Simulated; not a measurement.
Computed with an electronic-structure code, DFT PBE, scalar-relativistic, plane waves, PAW. All cells share a 420 eV cutoff and Γ-centred k meshes spaced at most about 0.3 Å⁻¹ (2π included). No spin polarisation.

All energies are static (0 K, no zero-point motion).

Two forms of LiCl were relaxed alike.

A.

```
CELL_PARAMETERS angstrom
3.90622 0.00000 0.00000
-1.95311 3.38288 0.00000
0.00000 0.00000 19.02816
ATOMIC_POSITIONS crystal
Li 0.00000 0.00000 0.18757
Li 0.00000 0.00000 0.68757
Li 0.33333 0.66667 0.52058
Li 0.66667 0.33333 0.02058
Li 0.33333 0.66667 0.85352
Li 0.66667 0.33333 0.35352
Cl 0.00000 0.00000 0.31282
Cl 0.00000 0.00000 0.81282
Cl 0.33333 0.66667 0.97925
Cl 0.66667 0.33333 0.47925
Cl 0.33333 0.66667 0.64626
Cl 0.66667 0.33333 0.14626
```

B.

```
CELL_PARAMETERS angstrom
0.00000 2.75783 2.75783
2.75783 0.00000 2.75783
2.75783 2.75783 0.00000
ATOMIC_POSITIONS crystal
Li 0.00000 0.00000 0.00000
Cl 0.75000 0.75000 0.75000
```

Problem. Which would you expect to be lower, and how large is the difference?

Solution. They are level within the accuracy (1 meV/atom apart, with A the lower in these runs). A has space group P6_3mc (No. 186), 21.0 Å³/atom and a gap of 5.95 eV on its mesh; B has the zinc blende type, space group F-43m (No. 216), 21.0 Å³/atom and a gap of 5.96 eV. Counting Cl atoms around Li (those within 1.25 times the shortest such distance or 1.15 times the sum of covalent radii), A and B both have Li 4. Both come from invented guesses. Shaken at random and relaxed again, A came back. Shaken at random and relaxed again, B came back. Checks on A: no imaginary mode on a 2×2×1 q mesh. Checks on B: no imaginary mode on a 4×4×4 q mesh.

Kohn–Sham gaps at this level usually fall short of measured ones.
